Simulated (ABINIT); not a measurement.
Crystal: TaW.

```
W Ta
1.0
     1.61413   -2.30703    0.00000
     1.61413    2.30703    0.00000
     0.00000    0.00000    4.52140
W Ta
1 1
Direct
  0.50000 0.50000 0.50000
  0.00000 0.00000 0.00000
```

The cell comes from a database or a generator and needn't be the stable form of this composition.

| Property | Result |
| --- | --- |
| Program | ABINIT 10.8.3 (patched build) |
| Task | relaxation of cell and atoms |
| Functional | LDA |
| Potentials or basis | JTH PAW LDA v2.0 |
| Cutoff | 517 eV |
| k mesh | 10 × 10 × 6 |
| Occupations | fermi-dirac, width 0.05 eV |
| Spin | no spin polarisation |

At the start: pressure -10.3 GPa; volume 16.84 Å³/atom.

Q: Where does the relaxation end?

A: Over 5 steps the energy falls by 22.5 meV/atom and the volume is 16.17 Å³/atom (-4.0 %); space group Cmmm (No. 65, to 0.05 Å).

Step by step:
```
step  energy change (eV)  largest force (eV/Å)  pressure (GPa)  volume (Å³)
   1              0.0000                0.0000          -10.33        33.67
   2             -0.0426                0.0000           -2.40        32.62
   3             -0.0449                0.0000            0.12        32.32
   4             -0.0449                0.0000            0.04        32.33
   5             -0.0451                0.0000           -0.05        32.34
```

Final structure:
```
W Ta
1.0
     1.59551   -2.26784    0.00000
     1.59551    2.26784    0.00000
     0.00000    0.00000    4.46841
W Ta
1 1
Direct
  0.50000 0.50000 0.50000
  0.00000 0.00000 0.00000
```

The LDA cell relaxation behind this (2 atoms in its input) needed 4 min of wall time on one thread of Arm Neoverse V2. Command: `abinit run.abi > log 2>&1`. The host was shared with other jobs.
